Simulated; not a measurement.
# AlN (P6_3mc): further runs

The runs below take AlN through single point, equation of state, band structure, with exchange-only PBE, PBE.

Program: an electronic-structure code. These are calculated values, not measurements. Logs are shortened: lines on timing, memory, paths and dates and some standing lists are left out, and cuts for length are marked.

**Measured values to compare with.**

From “Structural and optical properties of self-assembled AlN nanowires grown on SiO2/Si substrates by molecular beam epitaxy”, 2024, arxiv:2402.00216, for a bulk crystal of AlN at 0 K: band gap 6.0343 eV (an exciton energy, a little under the gap).

How close the calculation comes is told below.

### Step 1. The structure

Symmetry: P6_3mc, No. 186, hexagonal system. Conventional cell: a = 3.113 Å, b = 3.113 Å, c = 4.981 Å, α = 90.00°, β = 90.00°, γ = 120.00°. Al (site symmetry 3m) has 4 N at 1.89 Å as nearest neighbours. Around N (site symmetry 3m) lie 4 Al at 1.89 Å.

### Step 2. Single point, exchange-only PBE, 9.82 Å³/atom (volume scaled by 0.94)

The input, input.yaml:

```yaml
crystal:
  lattice:
    - [3.0494515564, 0.0, 0.0]
    - [-1.5247257782, 2.6409025155, 0.0]
    - [0.0, 0.0, 4.8793184075]
  atoms:
    - { symbol: Al, position: [0.6666666667, 0.3333333333, 0.5] }
    - { symbol: Al, position: [0.3333333333, 0.6666666667, 0.0] }
    - { symbol: "N", position: [0.6666666667, 0.3333333333, 0.88] }
    - { symbol: "N", position: [0.3333333333, 0.6666666667, 0.38] }
hamiltonian:
  xc: { exchange: pbe, correlation: none }
  pseudopotentials: { kind: paw }
kpoints:
  mp_grid: { grid: [10, 10, 6] }
scf:
  occupations: { method: fermi_dirac, width: 0.05 }
output:
  forces: true
  stress: true
  eigenvalues: true
  write_density: true
  write_potential: true
  elf: true
  volumetric_format: npy
```

Potentials or basis: built-in PAW.

Command:

```sh
dft run input.yaml --threads 2 --pin off --max-ram 5120MiB --backend cpu --events-out ev --progress --plain --runs-dir out
```

The log of the run:

```text
Warning: RAYON_NUM_THREADS=2 ignored (pool sized by the plan → 2); use --threads N
Engine: dft, x86_64-unknown-linux-gnu
Pseudopotentials: kind: paw
Pseudopotential: Al, paw, valence charge 3, recommended cutoff 420 eV (normal), Al.paw
Pseudopotential: N, paw, valence charge 5, recommended cutoff 420 eV (normal), N.paw
Functional definition: unnamed
  exchange = pbe_x
  correlation = 0
Crystal: 4 atoms, lattice volume = 39.295 Å³
Basis set: ecut = 420 eV, 761 PW (Γ), exchange–correlation on 48×48×72 points (8 copies of the dense FFT grid, shifted against one another)
Bands: 12, of which v1, the nominal top of the filled ones, is band 8 counted from 1 (7 counted from 0)
Symmetry: 12 space group operations
Space group: P63mc (ITA 186), of the structure as read, at distance tolerance 3.4e-5 Å
k-points: 56 of 600 (time reversal used)
Non-local potential: Al, projectors of the file, l = 0: 2, l = 1: 2, l = 2: 1
Non-local potential: N, projectors of the file, l = 0: 2, l = 1: 2, l = 2: 1
PAW form: soft (Blöchl's): semilocal exchange-correlation on the pseudo side does not see the compensation charge
PAW frozen core: Al, regenerated for the run's functional, and the local potential with it (the file was generated under x = pbe(κ = 0.804, μ = 0.2195149727645171), c = pbe(β = 0.06672455060314922))
PAW frozen core: N, regenerated for the run's functional, and the local potential with it (the file was generated under x = pbe(κ = 0.804, μ = 0.2195149727645171), c = pbe(β = 0.06672455060314922))
PAW one-centre angular grid: Al, 110 points (default); XC on 64 Gauss nodes
PAW one-centre angular grid: N, 110 points (default); XC on 64 Gauss nodes
Initial density: superposition of atomic densities (neutral atoms: chi_scale 0, normalization atom), corrected by the library's trained network
Initial wavefunctions: pseudopotential atomic-orbital guess
Functional: x = pbe(κ = 0.804, μ = 0.2195149727645171), c = none
SCF iter   1: F=—  HF=-1807.369338 eV  |F-HF|=—  |Δ(HF+E_count)|=         —  Δρ=1.39e-2  dr2=7.49e-2  ethr=1.77e-3  ⟨swp⟩=5.6  Hψ=4407  notcnv=0
preconditioner: auto → none  [insulator: Δε(μ)=5.193 eV  Ē_g=13.906 eV  σ=0.050 eV  W_gap=1.00  n_scr=2 (ndim 8)  ℏωp=23.7 eV  f_vac=0.000  D(μ)=0.00/eV (n_scr^D=0)  ε∞_Penn≈3.9]
SCF iter   2: F=—  HF=-1807.347698 eV  |F-HF|=—  |Δ(HF+E_count)|=   2.16e-2  Δρ=1.71e-3  dr2=1.37e-3  ethr=4.68e-4  ⟨swp⟩=2.9  Hψ=1747  notcnv=0
SCF iter   3: F=—  HF=-1807.347812 eV  |F-HF|=—  |Δ(HF+E_count)|=   1.13e-4  Δρ=6.74e-4  dr2=1.45e-4  ethr=8.56e-6  ⟨swp⟩=2.1  Hψ=1098  notcnv=0
SCF iter   4: F=—  HF=-1807.347927 eV  |F-HF|=—  |Δ(HF+E_count)|=   1.15e-4  Δρ=5.32e-5  dr2=5.34e-7  ethr=9.07e-7  ⟨swp⟩=2.5  Hψ=1127  notcnv=0
SCF iter   5: F=—  HF=-1807.348033 eV  |F-HF|=—  |Δ(HF+E_count)|=   1.07e-4  Δρ=8.99e-6  dr2=1.77e-8  ethr=6.25e-10  ⟨swp⟩=6.1  Hψ=4077  notcnv=0
SCF iter   6: F=-1807.348033 eV  HF=-1807.348033 eV  |F-HF|=2.93e-10  |Δ(HF+E_count)|=   1.70e-9  Δρ=1.06e-6  dr2=2.26e-10  ethr=1.11e-10  ⟨swp⟩=5.0  Hψ=3461  notcnv=0
SCF 1 converged in 6 iterations: F = -1807.348033 eV  dr2 = 2.26e-10
SCF converged after 6 iterations
Free energy (F): -1807.348033 eV
Harris-Foulkes:  -1807.348033 eV  (|F-HF|=2.93e-10)
Internal energy: -1807.348033 eV  (E = F + TS)
E sigma→0 (E₀):  -1807.348033 eV
Fermi energy:    11.929642 eV
--- Per-component energies (eV) ---
  E_band       = 64.833524
  E_kinetic    = 326.428132
  E_local      = -441.335478  (includes V_loc(G=0)·N_el)
  E_nonlocal   = 112.636698
  E_hartree    = 155.314536
  E_xc         = -186.351464
  E_vxc        = -197.438506  (∫ρ·V_xc dr)
  E_paw        = -1170.105959  (= ΣΔE_a)
  E_vpaw       = -46.086486  (= ΣTr[D̂ρ^β])
  E_aug_tail   = 0.000196  (compensation charges beyond the density's cutoff)
  E_ewald      = -603.993120
  E_core_change = 0.058426  (= ΣΔE_core)
  E_smearing   = -0.000000  (= −TS)
  E_closure    = 0.000000  (closes the sum)
  Σ components = -1807.348033   (vs F -1807.348033, Δ=0.00e0)
--- Forces (eV/Å), atoms counted from 1 ---
  atom   1  Al    -0.00000000    -0.00000000    -0.17417488
  atom   2  Al    -0.00000000     0.00000000    -0.17417488
  atom   3  N     -0.00000000     0.00000000     0.17418260
  atom   4  N      0.00000000    -0.00000000     0.17418260
  max |Σ_I F_I| component: 1.55e-5 eV/Å
--- Stress (GPa, compression-positive) ---
       32.866822       0.000000       0.000000
        0.000000      32.866822       0.000000
        0.000000       0.000000      34.650409
  P = ⅓ Tr σ = 33.4614 GPa (334.614 kbar)
--- Band table (eV; the first three rows and the last of 56) ---
  k-point 0: bands = ["-6.0887", "-3.7895", "3.2394", "8.4963", "8.4963", "9.1465", "9.1465", "9.3408", "14.4562", "16.7980", "20.7535", "21.1169"]
  k-point 1: bands = ["-5.9760", "-4.0152", "3.6316", "8.5376", "8.5376", "8.7700", "9.1004", "9.1004", "14.9101", "16.8721", "20.5714", "21.0782"]
  k-point 2: bands = ["-5.6488", "-4.5477", "4.6525", "7.4906", "8.6520", "8.6520", "8.9768", "8.9768", "15.8309", "16.9493", "20.2794", "21.1238"]
  k-point 55: bands = ["-3.4025", "-3.4025", "4.3653", "4.3653", "5.6322", "5.6322", "8.5338", "8.5338", "16.9751", "16.9751", "18.2233", "18.2233"]
```

Run time: 1 s. Hardware: 2 threads of Intel Xeon 6975P-C (Granite Rapids), shared host; peak memory 0.37 GiB.

What came out:

- Free energy: -1807.3480 eV
- Pressure: 33.5 GPa
- Largest force: 0.174 eV/Å
- Band gap on the k mesh: 5.12 eV, direct

Caveat: the pressure holds a Pulay correction of +0.6 GPa for the finite cutoff; the PAW data sets come from PBE, with cores solved anew for the run's functional, which leaves a small shift of forces and pressure.

### Step 3. Single point, exchange-only PBE, 10.03 Å³/atom (volume scaled by 0.96)

Edit input.yaml of step 2 so:

```diff
@@ -2,5 +2,5 @@
   lattice:
-    - [3.0494515564, 0.0, 0.0]
-    - [-1.5247257782, 2.6409025155, 0.0]
-    - [0.0, 0.0, 4.8793184075]
+    - [3.070927275, 0.0, 0.0]
+    - [-1.5354636375, 2.6595010333, 0.0]
+    - [0.0, 0.0, 4.9136809369]
   atoms:
@@ -21,5 +21 @@
   eigenvalues: true
-  write_density: true
-  write_potential: true
-  elf: true
-  volumetric_format: npy
```

Potentials or basis: built-in PAW.

Command:

```sh
dft run input.yaml --threads 2 --pin off --max-ram 5120MiB --backend cpu --events-out ev --progress --plain --runs-dir out
```

It took 0.78 s on 2 threads of Intel Xeon 6975P-C (Granite Rapids), shared host; peak memory 0.36 GiB.

The run converged. Its results:

| Item | Value |
| --- | --- |
| Free energy | -1807.5074 eV |
| Pressure | 27.7 GPa |
| Largest force | 0.156 eV/Å |
| Band gap on the k mesh | 4.92 eV, direct |

Caveat: the pressure holds a Pulay correction of +0.6 GPa for the finite cutoff; the PAW data sets come from PBE, with cores solved anew for the run's functional, which leaves a small shift of forces and pressure.

### Step 4. Single point, exchange-only PBE, 10.24 Å³/atom (volume scaled by 0.98)

Edit input.yaml of step 3 so:

```diff
@@ -2,5 +2,5 @@
   lattice:
-    - [3.070927275, 0.0, 0.0]
-    - [-1.5354636375, 2.6595010333, 0.0]
-    - [0.0, 0.0, 4.9136809369]
+    - [3.092106753, 0.0, 0.0]
+    - [-1.5460533765, 2.6778429994, 0.0]
+    - [0.0, 0.0, 4.9475694625]
   atoms:
@@ -21 +21,5 @@
   eigenvalues: true
+  write_density: true
+  write_potential: true
+  elf: true
+  volumetric_format: npy
```

Command:

```sh
dft run input.yaml --threads 2 --pin off --max-ram 5120MiB --backend cpu --events-out ev --progress --plain --runs-dir out
```

Wall time 0.96 s (2 threads of Intel Xeon 6975P-C (Granite Rapids), shared host); peak memory 0.37 GiB.

Results (log left out):

```
Free energy            : -1807.6383 eV
Pressure               : 22.5 GPa
Largest force          : 0.139 eV/Å
Band gap on the k mesh : 4.73 eV, direct
```

Caveat: the pressure holds a Pulay correction of +0.6 GPa for the finite cutoff; the PAW data sets come from PBE, with cores solved anew for the run's functional, which leaves a small shift of forces and pressure.

### Step 5. Single point, exchange-only PBE, 10.45 Å³/atom

Edit input.yaml of step 4 so:

```diff
@@ -2,5 +2,5 @@
   lattice:
-    - [3.092106753, 0.0, 0.0]
-    - [-1.5460533765, 2.6778429994, 0.0]
-    - [0.0, 0.0, 4.9475694625]
+    - [3.113, 0.0, 0.0]
+    - [-1.5565, 2.695937082, 0.0]
+    - [0.0, 0.0, 4.981]
   atoms:
@@ -21,5 +21 @@
   eigenvalues: true
-  write_density: true
-  write_potential: true
-  elf: true
-  volumetric_format: npy
```

Command:

```sh
dft run input.yaml --threads 2 --pin off --max-ram 5120MiB --backend cpu --events-out ev --progress --plain --runs-dir out
```

Run time: 0.74 s. Hardware: 2 threads of Intel Xeon 6975P-C (Granite Rapids), shared host; peak memory 0.35 GiB.

The run converged. Its results:

```yaml
Free_energy: -1807.7431 eV
Pressure: 17.7 GPa
Largest_force: 0.123 eV/Å
Band_gap_on_the_k_mesh: 4.54 eV, direct
```

Caveat: the pressure holds a Pulay correction of +0.6 GPa for the finite cutoff; the PAW data sets come from PBE, with cores solved anew for the run's functional, which leaves a small shift of forces and pressure.

### Step 6. Single point, exchange-only PBE, 10.66 Å³/atom (volume scaled by 1.02)

Edit input.yaml of step 5 so:

```diff
@@ -2,5 +2,5 @@
   lattice:
-    - [3.113, 0.0, 0.0]
-    - [-1.5565, 2.695937082, 0.0]
-    - [0.0, 0.0, 4.981]
+    - [3.1336164949, 0.0, 0.0]
+    - [-1.5668082474, 2.7137914903, 0.0]
+    - [0.0, 0.0, 5.0139877163]
   atoms:
@@ -21 +21,5 @@
   eigenvalues: true
+  write_density: true
+  write_potential: true
+  elf: true
+  volumetric_format: npy
```

Potentials or basis: built-in PAW.

Command:

```sh
dft run input.yaml --threads 2 --pin off --max-ram 5120MiB --backend cpu --events-out ev --progress --plain --runs-dir out
```

Wall time 0.89 s (2 threads of Intel Xeon 6975P-C (Granite Rapids), shared host); peak memory 0.37 GiB.

It converged, with:

- Free energy: -1807.8242 eV
- Pressure: 13.4 GPa
- Largest force: 0.108 eV/Å
- Band gap on the k mesh: 4.37 eV, direct

Caveat: the pressure holds a Pulay correction of +0.6 GPa for the finite cutoff; the PAW data sets come from PBE, with cores solved anew for the run's functional, which leaves a small shift of forces and pressure.

### Step 7. Single point, exchange-only PBE, 10.87 Å³/atom (volume scaled by 1.04)

Edit input.yaml of step 6 so:

```diff
@@ -2,5 +2,5 @@
   lattice:
-    - [3.1336164949, 0.0, 0.0]
-    - [-1.5668082474, 2.7137914903, 0.0]
-    - [0.0, 0.0, 5.0139877163]
+    - [3.1539652241, 0.0, 0.0]
+    - [-1.576982612, 2.7314140067, 0.0]
+    - [0.0, 0.0, 5.0465469904]
   atoms:
```

Command:

```sh
dft run input.yaml --threads 2 --pin off --max-ram 5120MiB --backend cpu --events-out ev --progress --plain --runs-dir out
```

It took 1 s on 2 threads of Intel Xeon 6975P-C (Granite Rapids), shared host; peak memory 0.37 GiB.

The run converged. Its results:

```
Free energy            : -1807.8836 eV
Pressure               : 9.4 GPa
Largest force          : 0.094 eV/Å
Band gap on the k mesh : 4.19 eV, direct
```

Caveat: the pressure holds a Pulay correction of +0.6 GPa for the finite cutoff; the PAW data sets come from PBE, with cores solved anew for the run's functional, which leaves a small shift of forces and pressure.

### Step 8. Single point, exchange-only PBE, 11.08 Å³/atom (volume scaled by 1.06)

Edit input.yaml of step 7 so:

```diff
@@ -2,5 +2,5 @@
   lattice:
-    - [3.1539652241, 0.0, 0.0]
-    - [-1.576982612, 2.7314140067, 0.0]
-    - [0.0, 0.0, 5.0465469904]
+    - [3.1740547162, 0.0, 0.0]
+    - [-1.5870273581, 2.7488120173, 0.0]
+    - [0.0, 0.0, 5.0786914685]
   atoms:
@@ -21,5 +21 @@
   eigenvalues: true
-  write_density: true
-  write_potential: true
-  elf: true
-  volumetric_format: npy
```

Command:

```sh
dft run input.yaml --threads 2 --pin off --max-ram 5120MiB --backend cpu --events-out ev --progress --plain --runs-dir out
```

Wall time 0.99 s (2 threads of Intel Xeon 6975P-C (Granite Rapids), shared host); peak memory 0.37 GiB.

Results (log left out):

```yaml
Free_energy: -1807.9233 eV
Pressure: 5.8 GPa
Largest_force: 0.081 eV/Å
Band_gap_on_the_k_mesh: 4.02 eV, direct
```

Caveat: the pressure holds a Pulay correction of +0.5 GPa for the finite cutoff; the PAW data sets come from PBE, with cores solved anew for the run's functional, which leaves a small shift of forces and pressure.

### Step 9. Equation of state, exchange-only PBE

Potentials or basis: built-in PAW.

This step only gathers the single runs of the series.

Results:

- Equilibrium volume: 11.46 Å³/atom (rough: see the caveat)
- Bulk modulus at fixed shape and positions: 161 GPa (rough)

Energy against volume, from the lowest point:
```csv
volume (Å³/atom),energy (meV/atom)
9.824,143.81
10.033,103.96
10.242,71.25
10.451,45.05
10.660,24.77
10.869,9.93
11.078,0.00
```

Caveat: the potentials were made for another functional, which shifts forces and pressure; the minimum lies near or beyond the end of the volumes run; the cell was scaled at fixed shape and fractional positions, which overstates the stiffness of a crystal with free parameters, most of all of layers and chains.

[end of part 1 of 2]
